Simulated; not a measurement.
# Na2Se: properties at the relaxed cell, part 2 of 4

This session takes Na2Se and sets out to repeat the electronic structure at other levels of theory.

DFT PBE, scalar-relativistic, plane waves, PAW. Earlier steps stand in the parts before. Steps at another level of theory say so in their titles or inputs.

## 6. Levels beside the edges (r2SCAN)

input.yaml

```yaml
crystal:
  lattice:
    - [0.0, 3.4242929081, 3.4242929081]
    - [3.4242929081, 0.0, 3.4242929081]
    - [3.4242929081, 3.4242929081, 0.0]
  atoms:
    - { symbol: Na, position: [0.25, 0.25, 0.25] }
    - { symbol: Na, position: [0.75, 0.75, 0.75] }
    - { symbol: Se, position: [0.0, 0.0, 0.0] }
basis:
  ecutwfc: 500
kpoints:
  mp_grid: { grid: [8, 8, 8] }
hamiltonian:
  xc: r2scan
scf:
  occupations: { method: gaussian, width: 0.02 }
output:
  forces: false
  stress: false
  eigenvalues: true
  eigenstates:
    kpoints:
      - [0.0, 0.0, 0.0]
      - [0.0, 0.010899863, 0.010899863]
      - [0.0, -0.010899863, -0.010899863]
      - [0.010899863, 0.0, 0.010899863]
      - [-0.010899863, 0.0, -0.010899863]
      - [0.010899863, 0.010899863, 0.0]
      - [-0.010899863, -0.010899863, 0.0]
      - [0.007707367, 0.007707367, 0.015414734]
      - [-0.007707367, -0.007707367, -0.015414734]
      - [0.007707367, 0.015414734, 0.007707367]
      - [-0.007707367, -0.015414734, -0.007707367]
      - [0.015414734, 0.007707367, 0.007707367]
      - [-0.015414734, -0.007707367, -0.007707367]
      - [0.012586078, 0.012586078, 0.012586078]
      - [-0.012586078, -0.012586078, -0.012586078]
      - [0.0, 0.0, 0.0]
      - [0.0, 0.010899863, 0.010899863]
      - [0.0, -0.010899863, -0.010899863]
      - [0.010899863, 0.0, 0.010899863]
      - [-0.010899863, 0.0, -0.010899863]
      - [0.010899863, 0.010899863, 0.0]
      - [-0.010899863, -0.010899863, 0.0]
      - [0.007707367, 0.007707367, 0.015414734]
      - [-0.007707367, -0.007707367, -0.015414734]
      - [0.007707367, 0.015414734, 0.007707367]
      - [-0.007707367, -0.015414734, -0.007707367]
      - [0.015414734, 0.007707367, 0.007707367]
      - [-0.015414734, -0.007707367, -0.007707367]
      - [0.012586078, 0.012586078, 0.012586078]
      - [-0.012586078, -0.012586078, -0.012586078]
    e_range: [-4.079527, 4.079527]
checkpoint:
  read: start.run
  write: ck
  compress: false
  write_wavefunctions: false
  write_every: 100000
```

Started as:

```
$ dft run input.yaml --threads 1 --pin off --max-ram 2560MiB --backend cpu --events-out ev --progress --plain --runs-dir out
```

What it wrote:

```text
Warning: RAYON_NUM_THREADS=1 ignored (pool sized by the plan → 1); use --threads N
Engine: dft, aarch64-unknown-linux-gnu
Pseudopotentials: kind: paw
Pseudopotential: Na, paw, valence charge 9, recommended cutoff 500 eV (meta_gga), Na.paw
Pseudopotential: Se, paw, valence charge 16, recommended cutoff 500 eV (meta_gga), Se.paw
Functional definition: r2SCAN
  parameter k0 = 0.174
  parameter k1 = 0.065
  parameter a1 = 4.9479
  exchange = r2scan_x(k0 = k0, k1 = k1, a1 = a1)
  correlation = r2scan_c
Crystal: 3 atoms, lattice volume = 80.305 Å³
Basis set: ecut = 500 eV, 2085 PW (Γ), exchange–correlation on 144×144×144 points (64 copies of the dense FFT grid, shifted against one another)
Bands: 21, of which v1, the nominal top of the filled ones, is band 17 counted from 1 (16 counted from 0)
Symmetry: 48 space group operations
Space group: Fm-3m (ITA 225), of the structure as read, at distance tolerance 4.3e-5 Å
k-points: 29 of 512
Non-local potential: Na, projectors of the file, l = 0: 3, l = 1: 2, l = 2: 1
Non-local potential: Se, projectors of the file, l = 0: 2, l = 1: 2, l = 2: 3, l = 3: 1
PAW form: soft (Blöchl's): semilocal exchange-correlation on the pseudo side does not see the compensation charge
PAW frozen core: Na, regenerated for the run's functional (the file was generated under x = pbe(κ = 0.804, μ = 0.2195149727645171), c = pbe(β = 0.06672455060314922))
PAW frozen core: Se, regenerated for the run's functional (the file was generated under x = pbe(κ = 0.804, μ = 0.2195149727645171), c = pbe(β = 0.06672455060314922))
PAW one-centre angular grid: Na, 302 points (default); XC on 339 of its mesh's 2595 points in the sphere
PAW one-centre angular grid: Se, 590 points (default); XC on 160 Gauss nodes
Initial density: read from a saved state, or passed on in memory by an earlier SCF of this step, an earlier step, the calling program or the single point that the run made first
Stability of the state it starts from, as read at its close in the unpolarized treatment: not read negative (Ritz values of 1 − χ₀K, real part plus size of imaginary part, from 0.98 to 1.7, by its mixing steps under the symmetry group of the SCF that read it)
Initial wavefunctions: pseudopotential atomic-orbital guess
Functional: x = r2scan, c = r2scan; τ floored in thin density (d = 2e-4 eV/Å³)
iter 1 solved again at ethr=3.21e-8 eV; its pass at ethr=3.10e-3 eV (dr2=1.09e-5 eV) is discarded
SCF iter   1: F=—  HF=-8459.147705 eV  |F-HF|=—  |Δ(HF+E_count)|=         —  Δρ=4.38e-6  dr2=5.46e-9  dr2_τ=2.39e-9  ethr=3.21e-8  ⟨swp⟩=3.0  Hψ=4153  notcnv=0
preconditioner: auto → none  [insulator: Δε(μ)=2.580 eV  Ē_g=9.841 eV  σ=0.020 eV  W_gap=1.00  n_scr=14 (ndim 8)  ℏωp=11.7 eV  f_vac=0.189  D(μ)=0.00/eV (n_scr^D=0)  ε∞_Penn≈2.4]
SCF iter   2: F=-8459.147705 eV  HF=-8459.147705 eV  |F-HF|=3.84e-9  |Δ(HF+E_count)|=   1.48e-9  Δρ=2.31e-6  dr2=1.61e-9  dr2_τ=6.15e-10  ethr=1.61e-11  ⟨swp⟩=4.4  Hψ=2059  notcnv=0
SCF 1 converged in 2 iterations: F = -8459.147705 eV  dr2 = 1.61e-9
NSCF: frozen V_eff on 30 k-points
SCF converged after 2 iterations
Free energy (F): -8459.147705 eV
Harris-Foulkes:  -8459.147705 eV  (|F-HF|=3.84e-9)
Internal energy: -8459.147705 eV  (E = F + TS)
E sigma→0 (E₀):  -8459.147705 eV
Fermi energy:    3.557685 eV
--- Per-component energies (eV) ---
  E_band       = -897.878052
  E_kinetic    = 361.676984
  E_local      = -5477.296905  (includes V_loc(G=0)·N_el)
  E_nonlocal   = -363.881957
  E_hartree    = 2341.312650
  E_xc         = -172.834423
  E_vxc        = -217.562465  (∫ρ·V_xc dr)
  E_paw        = -2460.350373  (= ΣΔE_a)
  E_vpaw       = 101.441239  (= ΣTr[D̂ρ^β])
  E_aug_tail   = -0.000211  (compensation charges beyond the density's cutoff)
  E_vtau       = 15.120918  (kinetic-family band-sum trace: ∫τ·v_τ [+ j·A + Jᵃ·Aᵃ] dr)
  E_ewald      = -2685.956166
  E_core_change = -1.817305  (= ΣΔE_core)
  E_smearing   = -0.000000  (= −TS)
  E_closure    = -0.000000  (closes the sum)
  Σ components = -8459.147705   (vs F -8459.147705, Δ=0.00e0)
--- Band table (eV; the first three rows and the last of 29) ---
  k-point 0: bands = ["-50.6264", "-50.6207", "-43.5459", "-43.5459", "-43.5459", "-43.5431", "-43.5431", "-21.0557", "-21.0557", "-21.0557", "-21.0232", "-21.0232", "-21.0232", "-8.6333", "2.2678", "2.2678", "2.2678", "4.8474", "9.9134", "9.9134", "9.9134"]
  k-point 1: bands = ["-50.6261", "-50.6209", "-43.5459", "-43.5459", "-43.5458", "-43.5431", "-43.5431", "-21.0549", "-21.0545", "-21.0545", "-21.0250", "-21.0245", "-21.0245", "-8.6059", "1.8903", "2.2442", "2.2442", "5.3294", "9.7212", "10.0149", "10.0149"]
  k-point 2: bands = ["-50.6255", "-50.6215", "-43.5458", "-43.5458", "-43.5458", "-43.5431", "-43.5431", "-21.0526", "-21.0512", "-21.0512", "-21.0300", "-21.0282", "-21.0282", "-8.5386", "1.2500", "2.1892", "2.1892", "6.1986", "9.3589", "9.8432", "9.8432"]
  k-point 28: bands = ["-50.6235", "-50.6235", "-43.5458", "-43.5458", "-43.5458", "-43.5431", "-43.5431", "-21.0691", "-21.0653", "-21.0407", "-21.0407", "-21.0169", "-21.0164", "-8.3776", "1.2136", "1.2136", "1.6415", "7.1672", "9.3809", "9.6519", "9.6519"]
```

Wall time 8.4 s (1 thread of Arm Neoverse V1, shared host); peak memory 0.47 GiB.

The search puts the valence top at k = (0.000, 0.000, 0.000) and the conduction bottom at (0.000, 0.000, 0.000), 2.58 eV apart.

Effective masses from the curvature, by central differences over 0.02 1/Å, in electron masses along Cartesian directions (n/a: flat, of the wrong sign, or not an extremum):

```
 carrier  band     x     y     z  [110]  [101]  [011]  [111]
    hole    17  2.24  2.24  2.24    n/a    n/a    n/a   5.99
    hole    16  2.24  2.24  2.24   2.24   2.24   2.24   5.99
    hole    15  0.39  0.39  0.39   0.34   0.34   0.34   0.32
electron    18  0.26  0.26  0.26   0.26   0.26   0.26   0.26
```

Spin-orbit coupling is left out. With atoms this heavy it splits and remixes the bands at the edges, so these masses, of holes above all, would change.

[end of part 2 of 4]
